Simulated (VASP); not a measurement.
# BN, Bader charges: which settings are enough?

BN, F-43m (no. 216), 2 atoms in the cell. R2SCAN, Bader analysis of the density; PAW potentials N, B (PBE set). VASP 6.6.1.

Wanted: Bader charges within 0.02 e; Bader volumes within 2 %.

Bader charges: positive where electrons are lost; found after the run by Yu and Trinkle's weights, with regions from AECCAR0 + AECCAR2 (from CHGCAR where LAECHG is off, as in the naive input) and electrons from CHGCAR.

POSCAR:
```
BN
1.0
    0.0000000000      1.8130010000      1.8130010000
    1.8130010000      0.0000000000      1.8130010000
    1.8130010000      1.8130010000      0.0000000000
N B
1 1
Direct
    0.2500000000      0.2500000000      0.2500000000
    0.0000000000      0.0000000000      0.0000000000
```

The series start from Fine FFT grid: 40 × 40 × 40; Cutoff ENCUT (eV): 500; k mesh: 10 × 10 × 10; PREC: Accurate. Each series keeps the choices made before it, and each single choice may use up half of a tolerance.

## Fine FFT grid

| Fine FFT grid | Bader charges, largest deviation (e) | Bader volumes, largest deviation against the largest value | SCF iterations | Time (s) |
|---|---|---|---|---|
| 24 × 24 × 24 | 0.062 | 1.4 % | 19 | 12 |
| 30 × 30 × 30 | 0.043 | 0.98 % | 19 | 12 |
| 40 × 40 × 40 | 0.022 | 0.53 % | 19 | 13 |
| 60 × 60 × 60 | 0.008 | 0.19 % | 19 | 16 |
| 84 × 84 × 84 (reference) | 0.000 | 0 % | 19 | 22 |

Chosen: 60 × 60 × 60, the loosest value from which every tighter one stays within half of the tolerance.

## Cutoff ENCUT (eV)

| Cutoff ENCUT (eV) | Bader charges, largest deviation (e) | Bader volumes, largest deviation against the largest value | SCF iterations | Time (s) |
|---|---|---|---|---|
| 300 | 0.069 | 1.3 % | 19 | 9.3 |
| 400 | 0.008 | 0.34 % | 19 | 13 |
| 500 | 0.002 | 0.067 % | 19 | 16 |
| 700 (reference) | 0.000 | 0 % | 17 | 19 |

Chosen: 400.

## k mesh

| k mesh | Bader charges, largest deviation (e) | Bader volumes, largest deviation against the largest value | SCF iterations | Time (s) |
|---|---|---|---|---|
| 5 × 5 × 5 | 0.001 | 0.038 % | 19 | 7.0 |
| 7 × 7 × 7 | 0.000 | 0.0096 % | 19 | 8.5 |
| 10 × 10 × 10 | 0.000 | 0.0096 % | 19 | 13 |
| 13 × 13 × 13 (reference) | 0.000 | 0 % | 19 | 18 |

Chosen: 5 × 5 × 5.

## PREC

| PREC | Bader charges, largest deviation (e) | Bader volumes, largest deviation against the largest value | SCF iterations | Time (s) |
|---|---|---|---|---|
| Accurate | 0.000 | 0 % | 19 | 7.0 |
| Normal | 0.001 | 0.019 % | 19 | 6.3 |

Chosen: Accurate; no other choice that stays within half of the tolerance saves 30 % of the time.

## All choices together

| Input | Bader charges, largest deviation (e) | Bader volumes, largest deviation against the largest value | Time (s) |
|---|---|---|---|
| pseudo valence density as the reference, default grid (naive) | 0.743 | 14 % | 6.1 |
| chosen settings | 0.001 | 0.18 % | 7.0 |
| reference settings throughout | 0.000 | 0 % | 35 |

The tolerance is met.

The naive input against the chosen one: 10 × 10 × 10 k points instead of 5 × 5 × 5; PREC Normal instead of Accurate; ENCUT 500 instead of 400; LAECHG left to the program instead of yes; NGXF left to the program instead of 60; NGYF left to the program instead of 60; NGZF left to the program instead of 60.

Values of the reference run: Bader charges: -2.257, 2.257 e; Bader volumes: 10.43, 1.494 Å³.

## The input

INCAR:
```
PREC = Accurate
ENCUT = 400
EDIFF = 1E-6
ISMEAR = 0
SIGMA = 0.02
LASPH = True
LREAL = False
ALGO = Normal
NELM = 120
LWAVE = False
LCHARG = True
NBANDS = 11
KPAR = 2
METAGGA = R2SCAN
LMIXTAU = True
LAECHG = True
LORBIT = 11
NGXF = 60
NGYF = 60
NGZF = 60
```

KPOINTS:
```
Automatic mesh
0
Gamma
  5 5 5
  0 0 0
```

Commands:
```
cat potpaw_PBE.64/N/POTCAR potpaw_PBE.64/B/POTCAR > POTCAR
mpirun -np 2 vasp_std > vasp.out
# then, outside VASP: Bader regions from AECCAR0 + AECCAR2, electrons from CHGCAR
```

Limits: the charges usually drift with the spacing of the fine grid, so the finest grid run can still be off by some thousandths to hundredths of an electron.

The chosen input took VASP 6.6.1 7.0 s on 2 cores (AMD EPYC 9R45 (Zen 5)), a shared host.
